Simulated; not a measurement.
# Levels of theory for Al4C3 (R-3m)

All numbers come from a plane-wave code. (Simulation; spin polarisation is off.)

The cell is a 7-atom cell of Al4C3 (R-3m) from a materials database; cell and atoms were relaxed with r2SCAN. It is trigonal, R-3m (No. 166); a = 3.337 Å, c = 24.947 Å in the conventional setting, 11.46 Å³ an atom. Al has 4 C at 1.96–2.16 Å; Al has 4 C at 1.91–2.17 Å; C has 5 Al at 1.91–2.16 Å; C has 6 Al at 2.17 Å.

```cif
data_structure
_symmetry_space_group_name_H-M 'R-3m:H'
_symmetry_Int_Tables_number 166
_cell_length_a 3.3370
_cell_length_b 3.3370
_cell_length_c 24.9466
_cell_angle_alpha 90.000
_cell_angle_beta 90.000
_cell_angle_gamma 120.000
_cell_volume 240.58
loop_
_atom_site_label
_atom_site_type_symbol
_atom_site_symmetry_multiplicity
_atom_site_Wyckoff_symbol
_atom_site_fract_x
_atom_site_fract_y
_atom_site_fract_z
_atom_site_occupancy
Al1 Al 6 c 0.00000 0.00000 0.86989 1
Al2 Al 6 c 0.00000 0.00000 0.70652 1
C1 C 6 c 0.00000 0.00000 0.78325 1
C2 C 3 a 0.00000 0.00000 0.00000 1
```

Relaxed lattice by functional, symmetry kept:

| functional | k mesh | a (Å) | c (Å) | volume (Å³/atom) |
| --- | --- | --- | --- | --- |
| PBE | 8×8×8 | 3.355 | 25.122 | 11.66 |
| r2SCAN | 8×8×8 | 3.337 | 24.947 | 11.46 |

On this one geometry the levels give:
```
 level  k mesh  gap (eV)      kind  edges  least direct gap (eV)       rough cost
   PBE   8×8×8      1.34  indirect  Γ → L                   2.01   9 core-seconds
r2SCAN   8×8×8      1.70  indirect  Γ → L                   2.40  18 core-seconds
 HSE06   6×6×6      2.16  indirect  Γ → L                   2.90   7 core-minutes
  PBE0   6×6×6      2.86  indirect  Γ → L                   3.60   7 core-minutes
```
PBE: smearing of 0.02 eV; the others have fixed occupations.
Wave cutoffs: 420 eV, 500 eV (r2SCAN).
Costs come from shared machines and give only the order; PBE's includes the band path. The runs had 4 threads of Arm Neoverse V1 (shared host).

HSE06 gives an indirect gap of 2.16 eV, from Γ to L; the least direct gap is 2.90 eV at L.

r2SCAN covers 45 % of the step from PBE to HSE06, while HSE06 needs about 22 times r2SCAN's cost (on a coarser mesh). Among these functionals the gap stays indirect.
